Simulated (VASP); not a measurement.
Write the native input for VASP 6.6.1 that does the following.

```
Task                   : atomic charges
Functional             : r2SCAN
Dispersion             : D4
Potentials or basis    : VASP PAW PBE potentials, release 64 (As_GW, Al_GW)
Cutoff                 : 600 eV
k mesh                 : 6 × 6 × 6
Occupations            : gaussian, width 0.05 eV
Spin                   : spin-orbit coupling, no magnetisation
Further INCAR settings : ALGO = Normal; EDIFF = 1e-06
```

The structure of AlAs lies in POSCAR:

```
AlAs
1.0
    0.0000000000      2.8304000000      2.8304000000
    2.8304000000      0.0000000000      2.8304000000
    2.8304000000      2.8304000000      0.0000000000
As Al
1 1
Direct
    0.7500000000      0.7500000000      0.7500000000
    0.0000000000      0.0000000000      0.0000000000
```

These files were run (other wordings do the same):

INCAR

```
  ALGO = Normal
  EDIFF = 1E-6
  ENCUT = 600
  GGA_COMPAT = False
  ISIF = 2
  ISMEAR = 0
  IVDW = 13
  LASPH = True
  LCHARG = True
  LMIXTAU = True
  LORBIT = 11
  LREAL = False
  LSORBIT = True
  LVHAR = True
  LWAVE = False
  MAGMOM = 0 0 0 0 0 0
  METAGGA = R2SCAN
  NELM = 60
  PREC = Accurate
  SIGMA = 0.05
  VDW_A1 = 0.51559235
  VDW_A2 = 5.77342911
  VDW_S6 = 1.0
  VDW_S8 = 0.6018749
```

KPOINTS

```
k-points
0
Gamma
  6 6 6
```

Potentials or basis: VASP PAW PBE potentials, release 64 (As_GW, Al_GW).

Run with:

```sh
$ cat potpaw_PBE.64/As_GW/POTCAR potpaw_PBE.64/Al_GW/POTCAR > POTCAR
$ mpirun -np 1 vasp_ncl > vasp.out
```

It gave:

```yaml
Pressure: -0.1 GPa
Valence_electrons_inside_the_program's_atomic_spheres: As 2.89; Al 0.99
Dispersion_energy_per_atom: -0.118 eV
```

Caveat: the PAW data sets were made with another functional, which shifts forces and pressure a little.

Run time: 2.5 min on 1 thread of Intel(R) Xeon(R) 6975P-C (Granite Rapids) (shared host), peak memory 0.36 GiB.
